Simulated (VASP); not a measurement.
# Tm (Im-3m) in VASP: a series of runs, part 2 of 2

VASP 6.6.1. Earlier steps stand in the parts before.

### 6 Single point, PBE, collinear spin, ferromagnetic start

Contents of INCAR:

```
SYSTEM = Tm
PREC = Accurate ; ENCUT = 200
EDIFF = 1E-6 ; ISMEAR = -1
SIGMA = 0.1 ; LREAL = .FALSE.
LASPH = .TRUE. ; NELM = 100
ALGO = Normal ; ISIF = 2
LWAVE = .FALSE. ; LCHARG = .FALSE.
ISPIN = 2 ; MAGMOM = 2
LORBIT = 11 ; LMAXMIX = 6
GGA = PE ; NBANDS = 22
ADDGRID = .FALSE.
```

Contents of KPOINTS:

```
regular mesh
0
G
  4 4 4
  0 0 0
```

Contents of POSCAR:

```
Tm
1.0
   -1.9705499473      1.9705499473      1.9705499473
    1.9705499473     -1.9705499473      1.9705499473
    1.9705499473      1.9705499473     -1.9705499473
Tm
1
Direct
    0.0000000000      0.0000000000      0.0000000000
```

Potentials or basis: VASP PAW PBE potentials, release 64 (Tm).

The run is started by

```bash
$ cat potpaw_PBE.64/Tm/POTCAR > POTCAR
$ mpirun -np 1 vasp_std > vasp.out
```

OUTCAR:

```text
SYSTEM = Tm
   PREC = Accurate
   ENCUT = 200
   EDIFF = 1E-6
   ISMEAR = -1
   LREAL = .FALSE.
   LASPH = .TRUE.
   NELM = 100
   ISIF = 2
   ISPIN = 2
   LORBIT = 11
   GGA = PE

 Found      8 irreducible k-points:

 Following reciprocal coordinates:
            Coordinates               Weight
  0.000000  0.000000  0.000000      1.000000
  0.250000  0.000000  0.000000     12.000000
  0.500000  0.000000  0.000000      6.000000
  0.250000  0.250000  0.000000     24.000000
  0.250000  0.250000  0.250000      2.000000
 -0.250000  0.250000  0.250000      6.000000
   k-points           NKPTS =      8   k-points in BZ     NKDIM =      8   number of bands    NBANDS=     22
   number of dos      NEDOS =    301   number of ions     NIONS =      1
   total plane-waves  NPLWV =   4096
   dimension x,y,z NGX =    16 NGY =   16 NGZ =   16
   dimension x,y,z NGXF=    32 NGYF=   32 NGZF=   32
   ions per type =               1
   NGX,Y,Z   is equivalent  to a cutoff of   7.79,  7.79,  7.79 a.u.
   NGXF,Y,Z  is equivalent  to a cutoff of  15.59, 15.59, 15.59 a.u.
 SYSTEM =  Tm
   PREC   = accura    normal or accurate (medium, high low for compatibility)
   ISTART =      0    job   : 0-new  1-cont  2-samecut
   ICHARG =      2    charge: 1-file 2-atom 10-const
   ISPIN  =      2    spin polarized calculation?
   LNONCOLLINEAR =      F non collinear calculations
   LSORBIT =      F    spin-orbit coupling
   LASPH  =      T    aspherical Exc in radial PAW
   ENCUT  =  200.0 eV  14.70 Ry    3.83 a.u.   3.94  3.94  3.94*2*pi/ulx,y,z
   NELM   =    100;   NELMIN=  2; NELMDL= -5     # of ELM steps
   EDIFF  = 0.1E-05   stopping-criterion for ELM
   LREAL  =      F    real-space projection
   EDIFFG = 0.1E-04   stopping-criterion for IOM
   NSW    =      0    number of steps for IOM
   IBRION =     -1    ionic relax: 0-MD 1-quasi-New 2-CG
   NFREE  =      0    steps in history (QN), initial steepest desc. (CG)
   ISIF   =      2    stress and relaxation
   ISYM   =      2    0-nonsym 1-usesym 2-fastsym
   POTIM  = 0.5000    time-step for ionic-motion
   TEBEG  =    0.0;   TEEND  =   0.0 temperature during run
   PSTRESS=    0.0 pullay stress
   NELECT =      23.0000    total number of electrons
   NUPDOWN=      -1.0000    fix difference up-down
   EMIN   =  10.00;   EMAX   =-10.00  energy-range for DOS
   EFERMI =   0.00;   METHOD = LEGACY
   ISMEAR =    -1;   SIGMA  =   0.10  broadening in eV -4-tet -1-fermi 0-gaus
   EFERMI_NEDOS =   21; number of points for ismear=-14 and -15
   IALGO  =     38    algorithm
   IMIX   =      4    mixing-type and parameters
     AMIX     =   0.40;   BMIX     =  1.00
     AMIX_MAG =   1.60;   BMIX_MAG =  1.00
  volume/ion in A,a.u.               =      30.61       206.55
  Fermi-wavevector in a.u.,A,eV,Ry     =   1.488367  2.812606 30.140115  2.215236
  Thomas-Fermi vector in A             =   2.601411
   LORBIT       =     11    0 simple, 1 ext, 2 COOP (PROOUT), +10 PAW based schemes
   GGA     = PE    functional components
   LHFCALC =     F    Hartree Fock is set to
   AEXX    =    0.0000 exact exchange contribution
   IVDW    =     0    specifies the selected vdW correction
   LEPSILON=     F    determine dielectric tensor
   LRPA    =     F    only Hartree local field effects (RPA)
 spin polarized calculation
  energy-cutoff  :      200.00
  volume of cell :       30.61
 maximum number of plane-waves:       206
   NGX =  7   NGY =  7   NGZ =  7

 number of electron      23.0000103 magnetization       1.2905083

 Free energy of the ion-electron system (eV)
  ---------------------------------------------------
  ext. energy  EPLUGINS =         0.00000000
  ---------------------------------------------------
  free energy    TOTEN  =        -3.12244826 eV

  energy without entropy =       -2.90926612  energy(sigma->0) =       -3.01585719

 E-fermi :   2.3494     XC(G=0): -10.2594

 val. band max:        2.3449342330   @ k =   0.2500   0.2500   0.0000
 cond. band min:       2.3772970497   @ k =   0.2500   0.2500   0.2500
 fundamental gap:      0.0323628167
 Fermi energy:         2.3494486533

 spin component 1

 k-point     1 :       0.0000    0.0000    0.0000
  band No.  band energies     occupation
      1     -48.7905      1.00000
      2     -21.4628      1.00000
      3     -21.4628      1.00000
      4     -21.4628      1.00000
      5      -3.0977      1.00000
      6       0.5736      1.00000
[... 14 lines left out ...]
     21      21.5687      0.00000
     22      21.5687      0.00000

 k-point     2 :       0.2500    0.0000    0.0000
  band No.  band energies     occupation
      1     -48.7691      1.00000
      2     -21.7220      1.00000
      3     -21.5213      1.00000
      4     -21.3992      1.00000
      5      -1.4430      1.00000
      6       0.6099      1.00000
[... 14 lines left out ...]
     21      18.1430      0.00000
     22      19.0991      0.00000

 k-point     3 :       0.5000    0.0000    0.0000
  band No.  band energies     occupation
      1     -48.7479      1.00000
      2     -22.0548      1.00000
      3     -21.6281      1.00000
      4     -21.3542      1.00000
      5       0.3482      1.00000
      6       0.6345      1.00000
[... 14 lines left out ...]
     21      19.2754      0.00000
     22      21.8444      0.00000

 k-point     4 :       0.2500    0.2500    0.0000
  band No.  band energies     occupation
      1     -48.7481      1.00000
      2     -21.8939      1.00000
      3     -21.6845      1.00000
      4     -21.4719      1.00000
      5       0.6385      1.00000
      6       0.6861      1.00000
[... 14 lines left out ...]
     21      17.9337      0.00000
     22      20.4582      0.00000

 k-point     5 :       0.2500    0.2500    0.2500
  band No.  band energies     occupation
      1     -48.7451      1.00000
      2     -21.6086      1.00000
      3     -21.6086      1.00000
      4     -21.6086      1.00000
      5       0.7173      1.00000
      6       0.7173      1.00000
[... 14 lines left out ...]
     21      21.1052      0.00000
     22      21.1052      0.00000

 k-point     6 :      -0.2500    0.2500    0.2500
  band No.  band energies     occupation
      1     -48.7509      1.00000
      2     -21.7031      1.00000
      3     -21.6755      1.00000
      4     -21.6755      1.00000
      5      -0.0494      1.00000
      6       0.5984      1.00000
[... 14 lines left out ...]
     21      18.0289      0.00000
     22      20.4463      0.00000

 [... further k-points ...]

 spin component 2

 k-point     1 :       0.0000    0.0000    0.0000
  band No.  band energies     occupation
      1     -48.1889      1.00000
      2     -21.0552      1.00000
      3     -21.0552      1.00000
      4     -21.0552      1.00000
      5      -3.1842      1.00000
      6       1.8337      0.99427
[... 14 lines left out ...]
     21      21.5328      0.00000
     22      21.5328      0.00000

 k-point     2 :       0.2500    0.0000    0.0000
  band No.  band energies     occupation
      1     -48.1663      1.00000
      2     -21.3345      1.00000
      3     -21.1205      1.00000
      4     -20.9953      1.00000
      5      -1.5171      1.00000
      6       1.7305      0.99795
[... 14 lines left out ...]
     21      18.0455      0.00000
     22      19.0918      0.00000

 k-point     3 :       0.5000    0.0000    0.0000
  band No.  band energies     occupation
      1     -48.1439      1.00000
      2     -21.6794      1.00000
      3     -21.2318      1.00000
      4     -20.9530      1.00000
      5       0.2884      1.00000
      6       1.6632      0.99896
[... 14 lines left out ...]
     21      19.1797      0.00000
     22      21.9247      0.00000

 k-point     4 :       0.2500    0.2500    0.0000
  band No.  band energies     occupation
      1     -48.1441      1.00000
      2     -21.5160      1.00000
      3     -21.2918      1.00000
      4     -21.0701      1.00000
      5       0.7747      1.00000
      6       1.6754      0.99882
[... 14 lines left out ...]
     21      17.9022      0.00000
     22      20.4092      0.00000

 k-point     5 :       0.2500    0.2500    0.2500
  band No.  band energies     occupation
      1     -48.1406      1.00000
      2     -21.2247      1.00000
      3     -21.2247      1.00000
      4     -21.2247      1.00000
      5       1.6356      0.99921
      6       1.9233      0.98609
[... 14 lines left out ...]
     21      20.9824      0.00000
     22      20.9824      0.00000

 k-point     6 :      -0.2500    0.2500    0.2500
  band No.  band energies     occupation
      1     -48.1472      1.00000
      2     -21.3182      1.00000
      3     -21.2777      1.00000
      4     -21.2777      1.00000
      5      -0.1123      1.00000
      6       1.6486      0.99910
[... 14 lines left out ...]
     21      18.0986      0.00000
     22      20.3775      0.00000

 [... further k-points ...]

------------------------ aborting loop because EDIFF is reached ----------------------------------------

  FORCE on cell =-STRESS in cart. coord.  units (eV):
  Direction    XX          YY          ZZ          XY          YZ          ZX
  --------------------------------------------------------------------------------------
  -------------------------------------------------------------------------------------
  Total       -8.6571208     -8.6571208     -8.6571208     -0.0000000     -0.0000000     -0.0000000
  in kB     -453.1706021   -453.1706021   -453.1706021     -0.0000000     -0.0000000     -0.0000000
  external PRESSURE =    -453.1706021 kB  Pullay stress =       0.0000000 kB

 VOLUME and BASIS-vectors are now :
 -----------------------------------------------------------------------------
  energy-cutoff  :      200.00
  volume of cell :       30.61
      direct lattice vectors                 reciprocal lattice vectors
    -1.970549947  1.970549947  1.970549947     0.000000000  0.253736273  0.253736273
     1.970549947 -1.970549947  1.970549947     0.253736273  0.000000000  0.253736273
     1.970549947  1.970549947 -1.970549947     0.253736273  0.253736273  0.000000000

 POSITION                                       TOTAL-FORCE (eV/Angst)
 -----------------------------------------------------------------------------------
      0.00000      0.00000      0.00000         0.000000      0.000000     -0.000000
 -----------------------------------------------------------------------------------
    total drift:                                0.000000      0.000000      0.000000

  FREE ENERGIE OF THE ION-ELECTRON SYSTEM (eV)
  ---------------------------------------------------
  free  energy   TOTEN  =        -3.1224482587 eV

  energy  without entropy=       -2.9092661181  energy(sigma->0) =       -3.01585719

 total charge

# of ion       s       p       d       f       tot
--------------------------------------------------
    1        2.218   6.460   0.506  12.449  21.633

 magnetization (x)

# of ion       s       p       d       f       tot
--------------------------------------------------
    1        0.004  -0.026  -0.039   1.418   1.357
```

stdout:

```text
POSCAR found type information on POSCAR Tm
 POSCAR found :  1 types and       1 ions
 scaLAPACK will be used
 LDA part: xc-table for (Slater+PW92), standard interpolation
 POSCAR, INCAR and KPOINTS ok, starting setup
 FFT: planning ... GRIDC
 FFT: planning ... GRID_SOFT
 FFT: planning ... GRID
 WAVECAR not read
 entering main loop
```

Run time: 12 s. Hardware: 1 thread of AMD EPYC 9R45 (Zen 5), shared host; peak memory 0.08 GiB.

The run converged, but a check on its numbers failed (symmetry, net force, bounds or a known fault of this set-up), so they aren't taken as properties of the crystal.

Caveat: the k mesh is coarse (spacing up to 0.56 Å⁻¹), so the values aren't converged; the cutoff lies under the usual one of these potentials, so the numbers hold a large basis-set error; the magnetic or orbital state may not be the lowest; the pressure on the cell as given is tens of GPa; spin-orbit coupling is left out, which moves the levels of the heavy elements.

### 7 For comparison

An earlier run on the cell as given: functional PBE; potentials or basis VASP PAW PBE potentials, release 64 (Tm); cutoff 520 eV; k mesh 10 × 10 × 10; occupations fermi-dirac, width 0.05 eV; collinear spin, ferromagnetic start; starting moments [2.0] μB.

- Pressure: 2.8 GPa
- Band gap on the k mesh: none (metal or under the smearing width)
- Net moment: 1.14 μB per cell
- Site moments: Tm +1.22 μB
- Valence electrons inside the program's atomic spheres: Tm 21.06

### 8 Summary

```tsv
level	potentials or basis	k mesh	cutoff (eV)	smearing	gap on the mesh (eV)	pressure (GPa)	moment (μB)
PBE	VASP PAW PBE potentials, release 64 (Tm_3), 4f in core	10 × 10 × 10	520	gaussian 0.02 eV	none	0.0	0.40
PBEsol	VASP PAW PBE potentials, release 64 (Tm_3), 4f in core	10 × 10 × 10	600	gaussian 0.02 eV	none	-2.4	0.40
PBE	VASP PAW PBE potentials, release 64 (Tm)	17 × 17 × 17	900	fermi-dirac 0.05 eV	none	2.9	1.14
PBE	VASP PAW PBE potentials, release 64 (Tm)	10 × 10 × 10	520	fermi-dirac 0.05 eV	none	2.8	1.14
```

Alike in all rows: task single point; spin collinear, ferromagnetic start; cell as given.

Caveats: the magnetic or orbital state may not be the lowest; spin-orbit coupling is left out, which moves the levels of the heavy elements; the 4f electrons are frozen in the core as for a trivalent ion, so they carry no moment and show no levels (some runs); the PAW data sets were made with another functional, which shifts forces and pressure a little (some runs).

Absolute energies hang on the potentials; compare differences alone.
